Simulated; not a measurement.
The cell is COD entry 7037053, as deposited and not checked against the literature; nothing was relaxed.

LaOF: DFT, PBE, all-electron PAW with datasets made for the crystal, scalar-relativistic.

```yaml
crystal:
  lattice:
    - [4.0847, 0.0, 0.0]
    - [0.0, 4.0847, 0.0]
    - [0.0, 0.0, 5.8295]
  atoms:
    - { symbol: La, position: [0.5, 0.0, 0.7849] }
    - { symbol: La, position: [0.0, 0.5, 0.2151] }
    - { symbol: O, position: [0.0, 0.0, 0.0] }
    - { symbol: O, position: [0.5, 0.5, 0.0] }
    - { symbol: F, position: [0.0, 0.0, 0.5] }
    - { symbol: F, position: [0.5, 0.5, 0.5] }
kpoints:
  mp_grid: { grid: [6, 6, 4] }
  band_path:
    path:
      - [0.0, 0.0, 0.0]
      - [0.0, 0.5, 0.0]
      - [0.5, 0.5, 0.0]
      - [0.0, 0.0, 0.0]
      - [0.0, 0.0, 0.5]
      - [0.0, 0.5, 0.5]
      - [0.5, 0.5, 0.5]
      - [0.0, 0.0, 0.5]
      - [0.0, 0.5, 0.0]
    npoints: 8
scf:
  occupations: { method: fermi_dirac, width: 0.02 }
hamiltonian:
  xc: pbe
  pseudopotentials: { kind: all_electron, datasets: crystal }
output:
  forces: true
  stress: true
  eigenvalues: true
  efg: { contact_densities: true }
```

Output:

```
hamiltonian.pseudopotentials.datasets: crystal makes datasets for this crystal and solves the spheres of its atoms anew in each pass: cutoff 360.0 eV, the density's 1440.0 eV; for an error of 0.50 meV an atom under PBE, 3.0 meV for the cell; an energy difference from a run of another recipe may be off by several times the error for the cell, under r2SCAN by more, where some 0.1 meV an atom stays at smaller errors; O in spheres of 1.037 Å, 6 of its electrons in bands; F in spheres of 1.275 Å, 7 of its electrons in bands; La in spheres of 1.349 Å, 11 of its electrons in bands
La: output.efg is read without spin–orbit coupling, which moves field gradients at and beside such atoms by some per cent and up to a factor of two; PAW files take it under magnetization.noncollinear and magnetization.spin_orbit
Engine: dft
Pseudopotentials: kind: all_electron
Pseudopotential: La, paw, valence charge 11, recommended cutoff 360 eV (normal), Koelling and Harmon's equation, gaussian nucleus
Pseudopotential: O, paw, valence charge 6, recommended cutoff 360 eV (normal), Koelling and Harmon's equation, gaussian nucleus
Pseudopotential: F, paw, valence charge 7, recommended cutoff 360 eV (normal), Koelling and Harmon's equation, gaussian nucleus
Functional definition: PBE
  parameter kappa = 0.804
  parameter beta = 0.06672455060314922
  exchange = pbe_x(kappa = kappa, mu = beta*pi^2/3)
  correlation = pbe_c(beta = beta)
Crystal: 6 atoms, lattice volume = 97.264 Å³
Basis set: ecut = 360 eV, 1483 PW (Γ), exchange–correlation on 54×54×80 points (8 copies of the dense FFT grid, shifted against one another)
Bands: 30, of which v1, the nominal top of the filled ones, is band 24 counted from 1 (23 counted from 0)
Symmetry: 16 space group operations
Space group: P4/nmm (ITA 129), of the structure as read, at distance tolerance 4.6e-5 Å
k-points: 30 of 144
Non-local potential: La, projectors of the file, l = 0: 2, l = 1: 2, l = 2: 1, l = 3: 2
Non-local potential: O, projectors of the file, l = 0: 1, l = 1: 2
Non-local potential: F, projectors of the file, l = 0: 2, l = 1: 2
PAW form: soft (Blöchl's): semilocal exchange-correlation on the pseudo side does not see the compensation charge
PAW one-centre angular grid: La, 590 points (default); XC on its mesh's 1843 points in the sphere
PAW one-centre angular grid: O, 110 points (default); XC on its mesh's 1957 points in the sphere
PAW one-centre angular grid: F, 110 points (default); XC on its mesh's 2011 points in the sphere
Initial density: superposition of atomic densities (neutral atoms: chi_scale 0, normalization atom)
Initial wavefunctions: pseudopotential atomic-orbital guess
Functional: x = pbe(κ = 0.804, μ = 0.2195149727645171), c = pbe(β = 0.06672455060314922)
iter 1 solved again at ethr=5.00e-2 eV; its pass at ethr=1.00e-1 eV (dr2=2.40e1 eV) is discarded
SCF iter   1: F=—  HF=-471769.021288 eV  |F-HF|=—  |Δ(HF+E_count)|=         —  Δρ=1.43e-1  dr2=2.35e1  ethr=5.00e-2  ⟨swp⟩=2.1  Hψ=4673  notcnv=0
preconditioner: auto → Resta (q_TF=auto, 2.425 Å⁻¹)  ε∞=3.8  [insulator: Δε(μ)=7.725 eV  Ē_g=15.045 eV  σ=0.020 eV  W_gap=1.00  n_scr=20 (ndim 8)  ℏωp=25.0 eV  f_vac=0.000  D(μ)=0.00/eV (n_scr^D=0)  ε∞_Penn≈3.8]
iter 2 solved again at ethr=3.44e-3 eV; its pass at ethr=4.90e-2 eV (dr2=1.65e0 eV) is discarded
SCF iter   2: F=—  HF=-471763.921722 eV  |F-HF|=—  |Δ(HF+E_count)|=    5.10e0  Δρ=5.45e-2  dr2=1.70e0  ethr=3.44e-3  ⟨swp⟩=6.3  Hψ=4796  notcnv=0  defer=74
SCF iter   3: F=—  HF=-471763.417758 eV  |F-HF|=—  |Δ(HF+E_count)|=   5.04e-1  Δρ=2.20e-2  dr2=7.02e-1  ethr=3.44e-3  ⟨swp⟩=5.8  Hψ=2531  notcnv=0  defer=34
SCF iter   4: F=—  HF=-471763.311443 eV  |F-HF|=—  |Δ(HF+E_count)|=   1.06e-1  Δρ=4.86e-3  dr2=3.95e-2  ethr=1.46e-3  ⟨swp⟩=4.7  Hψ=2367  notcnv=0  defer=66
SCF iter   5: F=—  HF=-471763.339943 eV  |F-HF|=—  |Δ(HF+E_count)|=   2.85e-2  Δρ=4.85e-3  dr2=2.26e-2  ethr=8.22e-5  ⟨swp⟩=7.3  Hψ=3533  notcnv=0  defer=88
SCF iter   6: F=—  HF=-471763.341451 eV  |F-HF|=—  |Δ(HF+E_count)|=   1.51e-3  Δρ=1.16e-3  dr2=1.40e-3  ethr=4.72e-5  ⟨swp⟩=6.6  Hψ=2633  notcnv=0  defer=37
SCF iter   7: F=—  HF=-471763.343368 eV  |F-HF|=—  |Δ(HF+E_count)|=   1.92e-3  Δρ=6.95e-4  dr2=5.35e-4  ethr=2.92e-6  ⟨swp⟩=6.5  Hψ=3175  notcnv=0  defer=32
SCF iter   8: F=—  HF=-471763.344059 eV  |F-HF|=—  |Δ(HF+E_count)|=   6.92e-4  Δρ=1.53e-4  dr2=2.19e-5  ethr=1.11e-6  ⟨swp⟩=5.1  Hψ=2353  notcnv=0  defer=18
SCF iter   9: F=—  HF=-471763.344273 eV  |F-HF|=—  |Δ(HF+E_count)|=   2.13e-4  Δρ=6.30e-5  dr2=6.42e-6  ethr=4.57e-8  ⟨swp⟩=4.3  Hψ=2670  notcnv=0  defer=7
SCF iter  10: F=—  HF=-471763.344279 eV  |F-HF|=—  |Δ(HF+E_count)|=   6.65e-6  Δρ=2.25e-5  dr2=1.03e-6  ethr=1.34e-8  ⟨swp⟩=4.2  Hψ=2005  notcnv=0  defer=7
SCF iter  11: F=—  HF=-471763.344280 eV  |F-HF|=—  |Δ(HF+E_count)|=   8.68e-7  Δρ=6.61e-6  dr2=7.13e-8  ethr=2.14e-9  ⟨swp⟩=4.2  Hψ=2283  notcnv=0  defer=5
SCF iter  12: F=—  HF=-471763.344299 eV  |F-HF|=—  |Δ(HF+E_count)|=   1.82e-5  Δρ=1.29e-5  dr2=3.22e-8  ethr=1.49e-10  ⟨swp⟩=4.8  Hψ=2653  notcnv=0  defer=5
SCF iter  13: F=-471763.344299 eV  HF=-471763.344299 eV  |F-HF|=6.01e-8  |Δ(HF+E_count)|=   3.21e-7  Δρ=7.02e-6  dr2=3.88e-8  ethr=6.71e-11  ⟨swp⟩=4.1  Hψ=2458  notcnv=0  defer=3
SCF 1 converged in 13 iterations: F = -471763.344299 eV  dr2 = 3.88e-8
  Residual-converged pass: ⟨swp⟩=4.9  Hψ=2953  notcnv=0  max |occ|·‖R‖ = 6.6e-6 eV (tolerance 6.7e-6 eV)  dr2=4.01e-8  dr2_onsite=6.99e-8  max |Δocc| = 0.0e0
  greatest PAW one-centre occupation: 0.986 electrons in one spin orbital (limit 2), on the F atom at site 5 (counted from 0), in its partial waves of l = 0
NSCF: frozen V_eff on 65 k-points
SCF converged after 13 iterations
Free energy (F): -471763.344299 eV
Harris-Foulkes:  -471763.344299 eV  (|F-HF|=6.01e-8)
Internal energy: -471763.344299 eV  (E = F + TS)
E sigma→0 (E₀):  -471763.344299 eV
Past the cutoff: the bands carry plane waves up to 1.75 times it, of which those up to 1.5 times it add -0.000064 eV an atom, each by itself; the spheres take 0.000091 eV an atom off the energy for waves past 1.75 times it
By the cutoff:   a pressure is off by up to 0.005 GPa (1.2 times the spheres' own share and the shells' term, over an atom's volume, and 0.004 GPa: a bound that held against runs at twice the plane waves)
Past the cutoffs: a stress includes 0.0011 GPa for waves and charges beyond them, in addition to the slope of what the spheres take
In the spheres:  the bands' charges fall short by 1.9e-6 e at most (sound up to 1e-3)
Fermi energy:    12.620860 eV
--- Per-component energies (eV) ---
  The terms above E_closure are by the made datasets' own strengths, without shells solved beside the bands.
--- Forces (eV/Å), atoms counted from 1 ---
  atom   1  La     0.00000000     0.00000000     0.03696405
  atom   2  La     0.00000000     0.00000000    -0.03696405
  atom   3  O      0.00000000     0.00000000     0.00000000
  atom   4  O      0.00000000     0.00000000     0.00000000
  atom   5  F      0.00000000     0.00000000     0.00000000
  atom   6  F      0.00000000     0.00000000     0.00000000
  max |Σ_I F_I| component: 6.94e-18 eV/Å
--- Stress (GPa, compression-positive) ---
        1.005437       0.000000       0.000000
        0.000000       1.005437       0.000000
        0.000000       0.000000       1.356086
  P = ⅓ Tr σ = 1.1223 GPa (11.223 kbar)
--- PAW observables at the nuclei: V_zz in 10²¹ V/m², potentials from the cell's mean, atoms counted from 1 ---
  atom   1  La V_zz =    +3.732769   η = 0.0000   by run symmetry: allowed
            electrostatic potential = -9875.871339 V   contact ρ = 2246644.119299 e/Å³
  atom   2  La V_zz =    +3.732769   η = 0.0000   by run symmetry: allowed
            electrostatic potential = -9875.871339 V   contact ρ = 2246644.119299 e/Å³
  atom   3  O  V_zz =    -0.034783   η = 0.0000   by run symmetry: allowed
            electrostatic potential = -627.000728 V   contact ρ = 2158.315331 e/Å³
  atom   4  O  V_zz =    -0.034783   η = 0.0000   by run symmetry: allowed
            electrostatic potential = -627.000728 V   contact ρ = 2158.315331 e/Å³
  atom   5  F  V_zz =    +0.130713   η = 0.0000   by run symmetry: allowed
            electrostatic potential = -742.182776 V   contact ρ = 3128.271544 e/Å³
  atom   6  F  V_zz =    +0.130713   η = 0.0000   by run symmetry: allowed
            electrostatic potential = -742.182776 V   contact ρ = 3128.271544 e/Å³
--- Band table (eV; the first three rows and the last of 30) ---
  k-point 0: bands = ["-19.4343", "-19.1958", "-11.6726", "-11.3009", "-6.2855", "-5.0079", "-3.2884", "-3.2884", "-2.8114", "-2.7800", "-2.7800", "-1.3276", "6.1542", "6.1542", "6.3008", "6.3234", "7.5621", "7.5621", "8.9283", "8.9283", "8.9435", "9.1902", "9.9776", "9.9776", "15.2397", "15.3273", "15.3364"]
  k-point 1: bands = ["-19.4111", "-19.2208", "-11.6649", "-11.3002", "-6.3155", "-5.0134", "-3.2487", "-3.2487", "-2.8264", "-2.8264", "-2.7143", "-1.4150", "6.2361", "6.2361", "6.4954", "6.5131", "7.4613", "7.4613", "8.6392", "8.8790", "8.8983", "8.8983", "10.0474", "10.0474", "15.2493", "15.3489", "15.5432"]
  k-point 2: bands = ["-19.3792", "-19.2545", "-11.6573", "-11.2996", "-6.3450", "-5.0190", "-3.1978", "-3.1978", "-2.8840", "-2.8840", "-2.6043", "-1.5159", "6.3338", "6.3338", "6.7535", "6.7581", "7.3419", "7.3419", "8.2780", "8.5199", "8.8800", "8.8800", "10.1078", "10.1078", "15.3109", "15.3654", "15.6044"]
  k-point 29: bands = ["-19.2113", "-19.2113", "-11.5639", "-11.5639", "-6.6677", "-6.6677", "-3.2707", "-3.2707", "-2.9038", "-2.9038", "-1.2270", "-1.2270", "6.3045", "6.3045", "7.0963", "7.0963", "7.6527", "7.6527", "8.6065", "8.6065", "9.7723", "9.7723", "9.9718", "9.9718", "14.9326", "14.9326", "15.4912"]
```

Run time: the run behind this (6 atoms in its input) took 24 s on 2 threads (processor not recorded). The program was a development build.
